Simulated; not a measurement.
Crystal: Te2Au.

```xyz
3
Lattice="3.5974 -2.2073 0.0000 3.5974 2.2073 0.0000 -0.0034 0.0000 5.0703" Properties=species:S:1:pos:R:3 pbc="T T T"
Au    0.0000    0.0000    0.0000
Te    2.2326    0.0000    3.6084
Te    4.9587    0.0000    1.4619
```

Base run:

```yaml
Program: an electronic-structure code
Functional: r2SCAN
Potentials_or_basis: all-electron LAPW, scalar-relativistic
Cutoff: 268 eV (chosen from the basis error)
Basis_error_allowed: 0.002 eV/atom
k_mesh: 7 × 7 × 5
Occupations: fermi-dirac, width 0.05 eV
Spin: no spin polarisation
```

Its results: pressure 0.1 GPa; largest force 0.128 eV/Å.

**Question.** The run is repeated on the same cell with these changes: functional from r2SCAN to PBEsol. What comes out?

**Answer.** Pressure -2.4 GPa; largest force 0.128 eV/Å.

Cost: of two timed runs behind this (inputs of 3 atoms), the shorter needed 41 s of wall time and the longer 48 s, on 2 threads of Arm Neoverse V2. The hosts were shared, and the program was a development build.
